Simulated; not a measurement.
## Energy landscape near a LiAlO2 structure

Computed with DFT PBEsol, scalar-relativistic, plane waves, PAW.

Settings: cutoff 420 eV, Γ-centred mesh 9×9×9 on the computed 4-atom cell, Gaussian smearing of 0.02 eV; no spin polarisation.

Reference cell:

```yaml
crystal:
  lattice:
    - [1.39662, 0.80634, 4.70567]
    - [-1.39662, 0.80634, 4.70567]
    - [0.00000, -1.61267, 4.70567]
  atoms:
    - { symbol: Li, position: [0.00000, 0.00000, 0.00000] }
    - { symbol: Al, position: [0.50000, 0.50000, 0.50000] }
    - { symbol: O, position: [0.23861, 0.23861, 0.23861] }
    - { symbol: O, position: [0.76139, 0.76139, 0.76139] }
```

Each variant moves atoms of this cell by the vectors given, if any (Å), and then applies a symmetric strain (tensor components, Cartesian axes). The reference cell isn't relaxed at this level. Energies are per atom at zero smearing, counted from the lowest variant. Pressure is positive in compression.

1. strain (xx yy zz yz xz xy, %) 4.42 4.42 1.42 0.00 0.00 0.00; moves: O3 (0.000, 0.000, -0.212); O4 (0.000, 0.000, 0.212)
2. strain (xx yy zz yz xz xy, %) 3.02 3.02 0.02 0.00 0.00 0.00; moves: O3 (0.000, 0.000, -0.042); O4 (0.000, 0.000, 0.042)
3. strain (xx yy zz yz xz xy, %) -0.43 -0.43 -6.43 0.00 0.00 0.00; moves: O3 (0.000, 0.000, -0.212); O4 (0.000, 0.000, 0.212)
4. strain (xx yy zz yz xz xy, %) -3.76 -3.76 -0.76 0.00 0.00 0.00; moves: O3 (0.000, 0.000, 0.085); O4 (0.000, 0.000, -0.085)
5. no strain; moves: Li1 (0.000, 0.000, 0.150)
6. no strain; moves: O4 (0.008, -0.040, 0.019)
7. strain (xx yy zz yz xz xy, %) 5.17 5.17 2.17 0.00 0.00 0.00; moves: O3 (0.000, 0.000, 0.212); O4 (0.000, 0.000, -0.212)

```tsv
result	ΔE (meV/atom)	P (GPa)	largest force (eV/Å)	gap on mesh (eV)
A	13.3	3.15	1.25	6.47
B	0.0	3.51	0.65	6.51
C	230.0	6.26	4.22	4.79
D	473.5	50.48	7.45	6.35
E	319.0	-24.50	4.05	3.99
F	18.9	-5.12	0.75	5.64
G	63.2	14.08	1.40	7.10
```

(1) Which variant gave which result?

An odd mesh misses points on the zone edge, so a gap read on it can be too wide.

Answers

(1) A is 5, B is 6, C is 1, D is 3, E is 7, F is 2, G is 4.

Run times: 7 timed runs behind this (PBEsol single point; inputs of 4 atoms) took 2.1 to 13 s of wall time each (median 2.4 s), on one thread (processor not recorded). Launch command: `dft run input.yaml --threads 1 --pin off --max-ram 1331MiB --backend cpu --events-out ev --progress --plain --runs-dir out`. The program was a development build.
